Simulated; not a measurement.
# Fe2O3 — Fe-57 Mössbauer parameters

Cell: a measured structure from the Crystallography Open Database (COD).

Space group C2/c (No. 15); a = 8.7231, b = 5.0355, c = 5.4275 Å, β = 122.38°.

```
site  Wyckoff  site symmetry       x       y       z
  Fe       8f              1  0.6053  0.2500  0.5658
  O5       4e              2  0.5000  0.9410  0.2500
  O7       8f              1  0.8510  0.9060  0.2520
```

One atom of each set is listed; the run and its k-mesh use a cell of 10 atoms with edges of 5.04, 5.04, 5.43 Å.

The numbers come from a DFT calculation (PBE, plane waves and PAW, scalar-relativistic, collinear spin, 420 eV cutoff, Γ-centred 8×8×7 k-points, Fermi–Dirac smearing 0.05 eV). Start moments as typed (μB): 5 on each Fe, none on the rest. The program fits them to the shells of the files, so those used differ somewhat.

Isomer shifts (against α-Fe) follow from the electron density at the nucleus, δ = α(ρ − ρ₀), with α = -0.366 mm s⁻¹ a₀³ and ρ₀ = 14904.00 a₀⁻³ from a line fitted to 10 measured compounds at this level of theory (rms miss 0.11 mm/s). ΔE_Q = ½eQV_zz(1 + η²/3)^½ with Q = 0.160 b for the 14.4 keV state. B_c is the Fermi-contact field along the atom's own moment; orbital and dipolar fields are not included.

Task: Where do the absorption lines lie when the magnetic splitting is averaged out (above the ordering temperature, with the gradients of this state)?

Result: Fe (4 atoms a cell): δ = 0.57, |ΔE_Q| = 0.25 mm/s, a doublet at 0.45 and 0.70 mm/s.

Task: And the six lines of Fe from the contact field alone, leaving the quadrupole term aside?

Result: With |B_c| = 14.9 T and nuclear moments 0.090604 and -0.15532 μN the lines lie at -1.82, -0.81, 0.19, 0.95, 1.96, 2.97 mm/s, in the ratio 3:2:1:1:2:3 for a powder.

The largest force is 0.9 eV/Å, so the atoms aren't at the calculated equilibrium and relaxing them would move these values. Runs of this kind can end above the lowest electronic state. The run finds no gap above 0.1 eV (a metal, or nearly one), so the gradients can move by 10 % or more with the k-mesh. Semilocal functionals can leave a metal where correlation in the d or f shell opens a gap in the real compound, and that would change the values at and beside Fe. With these PAW files V_zz is typically within 2 to 3 % of all-electron values, but misses above 10 % occur on Fe. Measured Fe2O3 orders antiferromagnetically, but in this run all moments are parallel, as the start or the cell imposes: fields and spin densities carried over to other atoms belong to this order alone, and gaps, moments and gradients can differ too. Semilocal functionals underestimate the core's spin polarisation, so contact fields of ionic iron come out too small in magnitude. On Fe B_c is a small difference of large parts, and can be wrong severalfold and even in sign.

Hardware: 1 thread of Arm Neoverse N1 (aarch64; 36 cores open to the job, memory cap 3.0 GiB, no GPU), a shared host with a load of 0.9 a core. Wall time 11 min, CPU time 11 min, peak memory 1.5 GiB.
